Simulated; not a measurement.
# GaSe: convergence and cost, part 2 of 4

This session on GaSe sets out to make a base run at the listed cell, then test the occupation rule and width.

DFT PBE, scalar-relativistic, plane waves, PAW. Earlier steps stand in the parts before.

### Step 4. Occupation rule and width: Gaussian 0.29000000000000004 eV

File input.yaml:

```yaml
crystal:
  lattice:
    - [1.8870902652, 1.0895120726, 8.7046986292]
    - [-1.8870902652, 1.0895120726, 8.7046986292]
    - [0.0, -2.1790241452, 8.7046986292]
  atoms:
    - { symbol: Ga, position: [0.95318656, 0.95318656, 0.95318656] }
    - { symbol: Ga, position: [0.04646048, 0.04646048, 0.04646048] }
    - { symbol: Se, position: [0.24232763, 0.24232763, 0.24232763] }
    - { symbol: Se, position: [0.42402533, 0.42402533, 0.42402533] }
basis:
  ecutwfc: 420
kpoints:
  mp_grid: { grid: [9, 9, 9] }
hamiltonian:
  xc: pbe
scf:
  occupations: { method: gaussian, width: 0.29 }
output:
  forces: true
  stress: true
  eigenvalues: true
```

What it wrote:

```text
Warning: RAYON_NUM_THREADS=2 ignored (pool sized by the plan → 2); use --threads N
basis.fft_grid_basis auto: the FFT boxes are laid along the combinations [[1, 0, -1], [0, 1, -1], [0, 0, 1]] of the cell's own vectors, 3.774, 3.774 and 8.973 Å long. The dense box has 27×27×60 points. Along the cell's own vectors, as sized, it would have 60×60×60, 4.94 times as many. Of the 6 symmetry operations that the crystal satisfies within crystal.symmetry.tolerance (time reversal apart; of a slab, those that keep its plane) the dense box along the cell's own vectors carries 6, and the one as laid loses 4 of those. basis.fft_grid_basis: typed keeps the cell's own vectors: state it where this run's energies or levels are differenced outside the engine with another run's, or held beside a run that keeps those vectors.
Engine: dft, aarch64-unknown-linux-gnu
Pseudopotentials: kind: paw
Pseudopotential: Ga, paw, valence charge 13, recommended cutoff 420 eV (normal), Ga.paw
Pseudopotential: Se, paw, valence charge 16, recommended cutoff 420 eV (normal), Se.paw
Functional definition: PBE
  parameter kappa = 0.804
  parameter beta = 0.06672455060314922
  exchange = pbe_x(kappa = kappa, mu = beta*pi^2/3)
  correlation = pbe_c(beta = beta)
Crystal: 4 atoms, lattice volume = 107.382 Å³
Basis set: ecut = 420 eV, 2111 PW (Γ), FFT grids on a1−a3, a2−a3, a3, exchange–correlation on 54×54×120 points (8 copies of the dense FFT grid, shifted against one another)
Bands: 35, of which v1, the nominal top of the filled ones, is band 29 counted from 1 (28 counted from 0)
Symmetry: 6 space group operations
Space group: R3m (ITA 160), of the structure as read, at distance tolerance 4.8e-5 Å
k-points: 85 of 729 (time reversal used)
Non-local potential: Ga, projectors of the file, l = 0: 2, l = 1: 2, l = 2: 3, l = 3: 1
Non-local potential: Se, projectors of the file, l = 0: 2, l = 1: 2, l = 2: 3, l = 3: 1
PAW form: soft (Blöchl's): semilocal exchange-correlation on the pseudo side does not see the compensation charge
PAW one-centre angular grid: Ga, 590 points (default); XC on 64 Gauss nodes
PAW one-centre angular grid: Se, 590 points (default); XC on 64 Gauss nodes
Initial density: superposition of atomic densities (neutral atoms: chi_scale 0, normalization atom), corrected by the library's trained network
Initial wavefunctions: pseudopotential atomic-orbital guess
Functional: x = pbe(κ = 0.804, μ = 0.2195149727645171), c = pbe(β = 0.06672455060314922)
SCF iter   1: F=—  HF=-18506.554408 eV  |F-HF|=—  |Δ(HF+E_count)|=         —  Δρ=1.74e-3  dr2=2.54e-3  ethr=1.77e-3  ⟨swp⟩=5.1  Hψ=10401  notcnv=0
preconditioner: auto → Resta (q_TF=auto, 2.462 Å⁻¹)  ε∞=3.3  [insulator: Δε(μ)=1.384 eV  Ē_g=14.587 eV  σ=0.290 eV  W_gap=1.00  n_scr=30 (ndim 8)  ℏωp=22.1 eV  f_vac=0.184  D(μ)=0.00/eV (n_scr^D=0)  ε∞_Penn≈3.3]
SCF iter   2: F=—  HF=-18506.552859 eV  |F-HF|=—  |Δ(HF+E_count)|=   1.55e-3  Δρ=9.96e-4  dr2=8.15e-4  ethr=4.39e-6  ⟨swp⟩=2.3  Hψ=6207  notcnv=0
SCF iter   3: F=—  HF=-18506.552832 eV  |F-HF|=—  |Δ(HF+E_count)|=   2.67e-5  Δρ=4.12e-4  dr2=1.46e-4  ethr=1.40e-6  ⟨swp⟩=2.0  Hψ=4507  notcnv=0
SCF iter   4: F=—  HF=-18506.552866 eV  |F-HF|=—  |Δ(HF+E_count)|=   3.40e-5  Δρ=1.34e-4  dr2=1.23e-5  ethr=2.52e-7  ⟨swp⟩=2.0  Hψ=4507  notcnv=0
SCF iter   5: F=—  HF=-18506.552893 eV  |F-HF|=—  |Δ(HF+E_count)|=   2.66e-5  Δρ=4.88e-5  dr2=2.82e-6  ethr=2.13e-8  ⟨swp⟩=2.0  Hψ=5358  notcnv=0
SCF iter   6: F=—  HF=-18506.552895 eV  |F-HF|=—  |Δ(HF+E_count)|=   2.15e-6  Δρ=1.54e-5  dr2=4.17e-7  ethr=4.86e-9  ⟨swp⟩=2.0  Hψ=4508  notcnv=0
SCF iter   7: F=-18506.552895 eV  HF=-18506.552895 eV  |F-HF|=3.32e-8  |Δ(HF+E_count)|=   4.39e-7  Δρ=3.77e-6  dr2=1.70e-8  ethr=1.72e-10  ⟨swp⟩=9.1  Hψ=14556  notcnv=0
SCF 1 converged in 7 iterations: F = -18506.552895 eV  dr2 = 1.70e-8
SCF converged after 7 iterations
Free energy (F): -18506.552895 eV
Harris-Foulkes:  -18506.552895 eV  (|F-HF|=3.32e-8)
Internal energy: -18506.552888 eV  (E = F + TS)
E sigma→0 (E₀):  -18506.552892 eV
Entropy (-TS):   -0.000007 eV (-0.002 meV/atom)
Fermi energy:    6.615716 eV
--- Per-component energies (eV) ---
  E_band       = -993.605097
  E_kinetic    = 467.953812
  E_local      = -10436.680295  (includes V_loc(G=0)·N_el)
  E_nonlocal   = -342.372306
  E_hartree    = 5006.464707
  E_xc         = -346.377261
  E_vxc        = -311.900663  (∫ρ·V_xc dr)
  E_paw        = -7799.695601  (= ΣΔE_a)
  E_vpaw       = -383.540641  (= ΣTr[D̂ρ^β])
  E_aug_tail   = -0.001390  (compensation charges beyond the density's cutoff)
  E_ewald      = -5055.844555
  E_smearing   = -0.000007  (= −TS)
  E_closure    = -0.000000  (closes the sum)
  Σ components = -18506.552895   (vs F -18506.552895, Δ=0.00e0)
--- Forces (eV/Å), atoms counted from 1 ---
  atom   1  Ga     0.00000000    -0.00000000     0.06939750
  atom   2  Ga     0.00000000    -0.00000000    -0.06212743
  atom   3  Se     0.00000000     0.00000000    -0.27975528
  atom   4  Se     0.00000000     0.00000000     0.27248605
  max |Σ_I F_I| component: 8.34e-7 eV/Å
--- Stress (GPa, compression-positive) ---
        1.879441       0.000000       0.000000
        0.000000       1.879441      -0.000000
       -0.000000      -0.000000       1.889712
  P = ⅓ Tr σ = 1.8829 GPa (18.829 kbar)
--- Band table (eV; the first three rows and the last of 85) ---
  k-point 0: bands = ["-41.4523", "-41.4523", "-41.4496", "-41.4496", "-41.4065", "-41.4065", "-41.4040", "-41.4040", "-41.3902", "-41.3878", "-8.8893", "-8.7618", "-8.7618", "-8.7008", "-8.7008", "-8.6988", "-8.6988", "-8.5489", "-8.5422", "-8.5422", "-7.8850", "-7.6025", "-0.6452", "2.3966", "4.8694", "4.8694", "4.9790", "4.9790", "5.0048", "7.8147", "8.4389", "10.2307", "10.2307", "11.6250", "11.6250"]
  k-point 1: bands = ["-41.4523", "-41.4523", "-41.4496", "-41.4495", "-41.4065", "-41.4065", "-41.4040", "-41.4040", "-41.3902", "-41.3878", "-8.8910", "-8.7939", "-8.7602", "-8.7389", "-8.7013", "-8.6966", "-8.6949", "-8.5733", "-8.5431", "-8.5001", "-7.7410", "-7.4771", "-0.5764", "2.2955", "3.8949", "4.2618", "4.6658", "4.7976", "5.2333", "8.4517", "9.0161", "9.8236", "10.4615", "11.3095", "11.9952"]
  k-point 2: bands = ["-41.4523", "-41.4520", "-41.4495", "-41.4493", "-41.4066", "-41.4065", "-41.4041", "-41.4040", "-41.3900", "-41.3877", "-8.9080", "-8.8383", "-8.8071", "-8.7577", "-8.7071", "-8.6867", "-8.6823", "-8.5843", "-8.5453", "-8.4629", "-7.3701", "-7.1443", "-0.4831", "1.6379", "2.6373", "3.6313", "4.2270", "4.3975", "5.2573", "8.3539", "8.7205", "10.5371", "10.8370", "11.0123", "12.5077"]
  k-point 84: bands = ["-41.4523", "-41.4523", "-41.4496", "-41.4495", "-41.4065", "-41.4065", "-41.4040", "-41.4040", "-41.3902", "-41.3878", "-8.8906", "-8.7930", "-8.7602", "-8.7402", "-8.7013", "-8.6965", "-8.6949", "-8.5744", "-8.5431", "-8.5004", "-7.6988", "-7.5233", "-0.4560", "1.9457", "4.0118", "4.0751", "4.6428", "4.8230", "5.8761", "8.0489", "9.0279", "9.9353", "10.4407", "11.1701", "12.0237"]
```

Wall time 10 s (2 threads of an Arm CPU, shared host); peak memory 0.5 GiB.

Result: -4626.6382 eV/atom at zero smearing, pressure 1.88 GPa, largest force 0.280 eV/Å and a gap of 1.38 eV on the mesh.

### Step 5. Occupation rule and width: Gaussian 0.56 eV

Edit input.yaml of step 4 so:

```diff
@@ -17,3 +17,3 @@
 scf:
-  occupations: { method: gaussian, width: 0.29 }
+  occupations: { method: gaussian, width: 0.56 }
 output:
```

What it wrote:

```text
Warning: RAYON_NUM_THREADS=2 ignored (pool sized by the plan → 2); use --threads N
basis.fft_grid_basis auto: the FFT boxes are laid along the combinations [[1, 0, -1], [0, 1, -1], [0, 0, 1]] of the cell's own vectors, 3.774, 3.774 and 8.973 Å long. The dense box has 27×27×60 points. Along the cell's own vectors, as sized, it would have 60×60×60, 4.94 times as many. Of the 6 symmetry operations that the crystal satisfies within crystal.symmetry.tolerance (time reversal apart; of a slab, those that keep its plane) the dense box along the cell's own vectors carries 6, and the one as laid loses 4 of those. basis.fft_grid_basis: typed keeps the cell's own vectors: state it where this run's energies or levels are differenced outside the engine with another run's, or held beside a run that keeps those vectors.
band count auto-derived: 36 (N_el = 58.0; filled up to band 29; 35 by the electrons, moments and atoms)
Engine: dft, aarch64-unknown-linux-gnu
Pseudopotentials: kind: paw
Pseudopotential: Ga, paw, valence charge 13, recommended cutoff 420 eV (normal), Ga.paw
Pseudopotential: Se, paw, valence charge 16, recommended cutoff 420 eV (normal), Se.paw
Functional definition: PBE
  parameter kappa = 0.804
  parameter beta = 0.06672455060314922
  exchange = pbe_x(kappa = kappa, mu = beta*pi^2/3)
  correlation = pbe_c(beta = beta)
Crystal: 4 atoms, lattice volume = 107.382 Å³
Basis set: ecut = 420 eV, 2111 PW (Γ), FFT grids on a1−a3, a2−a3, a3, exchange–correlation on 54×54×120 points (8 copies of the dense FFT grid, shifted against one another)
Bands: 36, of which v1, the nominal top of the filled ones, is band 29 counted from 1 (28 counted from 0)
Symmetry: 6 space group operations
Space group: R3m (ITA 160), of the structure as read, at distance tolerance 4.8e-5 Å
k-points: 85 of 729 (time reversal used)
Non-local potential: Ga, projectors of the file, l = 0: 2, l = 1: 2, l = 2: 3, l = 3: 1
Non-local potential: Se, projectors of the file, l = 0: 2, l = 1: 2, l = 2: 3, l = 3: 1
PAW form: soft (Blöchl's): semilocal exchange-correlation on the pseudo side does not see the compensation charge
PAW one-centre angular grid: Ga, 590 points (default); XC on 64 Gauss nodes
PAW one-centre angular grid: Se, 590 points (default); XC on 64 Gauss nodes
Initial density: superposition of atomic densities (neutral atoms: chi_scale 0, normalization atom), corrected by the library's trained network
Initial wavefunctions: pseudopotential atomic-orbital guess
Functional: x = pbe(κ = 0.804, μ = 0.2195149727645171), c = pbe(β = 0.06672455060314922)
SCF iter   1: F=—  HF=-18506.554847 eV  |F-HF|=—  |Δ(HF+E_count)|=         —  Δρ=1.75e-3  dr2=2.53e-3  ethr=1.77e-3  ⟨swp⟩=5.0  Hψ=10733  notcnv=0
preconditioner: auto → Resta (q_TF=auto, 2.462 Å⁻¹)  ε∞=3.2  [insulator: Δε(μ)=1.384 eV  Ē_g=15.003 eV  σ=0.560 eV  W_gap=0.90  n_scr=30 (ndim 8)  ℏωp=22.1 eV  f_vac=0.184  D(μ)=0.02/eV (n_scr^D=0)  ε∞_Penn≈3.2]
SCF iter   2: F=—  HF=-18506.553334 eV  |F-HF|=—  |Δ(HF+E_count)|=   1.51e-3  Δρ=1.03e-3  dr2=8.59e-4  ethr=4.36e-6  ⟨swp⟩=2.4  Hψ=6334  notcnv=0
SCF iter   3: F=—  HF=-18506.553268 eV  |F-HF|=—  |Δ(HF+E_count)|=   6.60e-5  Δρ=4.26e-4  dr2=1.57e-4  ethr=1.48e-6  ⟨swp⟩=2.0  Hψ=4591  notcnv=0
SCF iter   4: F=—  HF=-18506.553309 eV  |F-HF|=—  |Δ(HF+E_count)|=   4.08e-5  Δρ=1.43e-4  dr2=1.28e-5  ethr=2.71e-7  ⟨swp⟩=2.2  Hψ=4513  notcnv=0
SCF iter   5: F=—  HF=-18506.553334 eV  |F-HF|=—  |Δ(HF+E_count)|=   2.53e-5  Δρ=4.96e-5  dr2=2.89e-6  ethr=2.21e-8  ⟨swp⟩=2.0  Hψ=5442  notcnv=0
SCF iter   6: F=—  HF=-18506.553336 eV  |F-HF|=—  |Δ(HF+E_count)|=   2.33e-6  Δρ=1.69e-5  dr2=4.56e-7  ethr=4.98e-9  ⟨swp⟩=2.0  Hψ=4628  notcnv=0
SCF iter   7: F=-18506.553337 eV  HF=-18506.553337 eV  |F-HF|=3.83e-8  |Δ(HF+E_count)|=   5.38e-7  Δρ=3.43e-6  dr2=1.58e-8  ethr=1.72e-10  ⟨swp⟩=9.2  Hψ=14904  notcnv=0
SCF 1 converged in 7 iterations: F = -18506.553337 eV  dr2 = 1.58e-8
SCF converged after 7 iterations
Free energy (F): -18506.553337 eV
Harris-Foulkes:  -18506.553337 eV  (|F-HF|=3.83e-8)
Internal energy: -18506.549770 eV  (E = F + TS)
E sigma→0 (E₀):  -18506.551553 eV
Entropy (-TS):   -0.003567 eV (-0.892 meV/atom)
Fermi energy:    6.691148 eV
--- Per-component energies (eV) ---
  E_band       = -993.614003
  E_kinetic    = 467.952449
  E_local      = -10436.665941  (includes V_loc(G=0)·N_el)
  E_nonlocal   = -342.376007
  E_hartree    = 5006.451588
  E_xc         = -346.378095
  E_vxc        = -311.901169  (∫ρ·V_xc dr)
  E_paw        = -7799.687819  (= ΣΔE_a)
  E_vpaw       = -383.529491  (= ΣTr[D̂ρ^β])
  E_aug_tail   = -0.001390  (compensation charges beyond the density's cutoff)
  E_ewald      = -5055.844555
  E_smearing   = -0.003567  (= −TS)
  E_closure    = 0.000000  (closes the sum)
  Σ components = -18506.553337   (vs F -18506.553337, Δ=0.00e0)
--- Forces (eV/Å), atoms counted from 1 ---
  atom   1  Ga     0.00000000    -0.00000000     0.06665432
  atom   2  Ga     0.00000000    -0.00000000    -0.05936154
  atom   3  Se     0.00000000     0.00000000    -0.27835392
  atom   4  Se     0.00000000     0.00000000     0.27106165
  max |Σ_I F_I| component: 5.17e-7 eV/Å
--- Stress (GPa, compression-positive) ---
        1.890801       0.000000       0.000000
        0.000000       1.890801      -0.000000
        0.000000      -0.000000       1.883505
  P = ⅓ Tr σ = 1.8884 GPa (18.884 kbar)
--- Band table (eV; the first three rows and the last of 85) ---
  k-point 0: bands = ["-41.4528", "-41.4528", "-41.4500", "-41.4500", "-41.4070", "-41.4070", "-41.4046", "-41.4046", "-41.3908", "-41.3884", "-8.8893", "-8.7617", "-8.7617", "-8.7007", "-8.7007", "-8.6987", "-8.6987", "-8.5489", "-8.5421", "-8.5421", "-7.8852", "-7.6026", "-0.6456", "2.3963", "4.8693", "4.8693", "4.9789", "4.9789", "5.0043", "7.8147", "8.4390", "10.2306", "10.2306", "11.6251", "11.6251", "12.5642"]
  k-point 1: bands = ["-41.4528", "-41.4527", "-41.4500", "-41.4499", "-41.4071", "-41.4070", "-41.4046", "-41.4046", "-41.3908", "-41.3884", "-8.8910", "-8.7939", "-8.7601", "-8.7388", "-8.7012", "-8.6965", "-8.6948", "-8.5733", "-8.5430", "-8.5001", "-7.7412", "-7.4773", "-0.5769", "2.2952", "3.8948", "4.2618", "4.6658", "4.7976", "5.2329", "8.4517", "9.0162", "9.8235", "10.4615", "11.3096", "11.9953", "12.6043"]
  k-point 2: bands = ["-41.4528", "-41.4525", "-41.4499", "-41.4497", "-41.4071", "-41.4071", "-41.4046", "-41.4046", "-41.3906", "-41.3883", "-8.9080", "-8.8383", "-8.8070", "-8.7576", "-8.7070", "-8.6866", "-8.6822", "-8.5842", "-8.5453", "-8.4629", "-7.3703", "-7.1445", "-0.4835", "1.6379", "2.6372", "3.6311", "4.2269", "4.3974", "5.2569", "8.3538", "8.7205", "10.5370", "10.8368", "11.0122", "12.5074", "12.8006"]
  k-point 84: bands = ["-41.4528", "-41.4527", "-41.4500", "-41.4499", "-41.4071", "-41.4070", "-41.4046", "-41.4046", "-41.3908", "-41.3884", "-8.8907", "-8.7929", "-8.7601", "-8.7401", "-8.7012", "-8.6965", "-8.6948", "-8.5743", "-8.5430", "-8.5004", "-7.6990", "-7.5234", "-0.4565", "1.9454", "4.0118", "4.0750", "4.6428", "4.8230", "5.8756", "8.0488", "9.0280", "9.9353", "10.4406", "11.1701", "12.0238", "12.3644"]
```

It took 11 s on 2 threads of an Arm CPU, shared host; peak memory 0.51 GiB.

This run gives -4626.6379 eV/atom at zero smearing, pressure 1.89 GPa, largest force 0.278 eV/Å and a gap of 1.38 eV on the mesh.

### Step 6. Occupation rule and width set to Fermi–Dirac 0.15000000000000002 eV

Edit input.yaml of step 5 so:

```diff
@@ -17,3 +17,3 @@
 scf:
-  occupations: { method: gaussian, width: 0.56 }
+  occupations: { method: fermi_dirac, width: 0.15 }
 output:
```

What it wrote (excerpt; [...] marks lines left out):

```text
[...]
SCF converged after 7 iterations
Free energy (F): -18506.553021 eV
[...]
E sigma→0 (E₀):  -18506.552547 eV
Entropy (-TS):   -0.000948 eV (-0.237 meV/atom)
Fermi energy:    6.681804 eV
[...]
--- Forces (eV/Å), atoms counted from 1 ---
  atom   1  Ga     0.00000000    -0.00000000     0.06871872
  atom   2  Ga     0.00000000    -0.00000000    -0.06144372
  atom   3  Se     0.00000000     0.00000000    -0.27940610
  atom   4  Se     0.00000000     0.00000000     0.27213082
[...]
--- Stress (GPa, compression-positive) ---
        1.882265       0.000000       0.000000
        0.000000       1.882265      -0.000000
        0.000000      -0.000000       1.888293
  P = ⅓ Tr σ = 1.8843 GPa (18.843 kbar)
--- Band table (eV; the first three rows and the last of 85) ---
[...]
```

It took 11 s on 2 threads of an Arm CPU, shared host; peak memory 0.51 GiB.

Read-out: -4626.6381 eV/atom at zero smearing, pressure 1.88 GPa, largest force 0.279 eV/Å and a gap of 1.38 eV on the mesh.

[end of part 2 of 4]
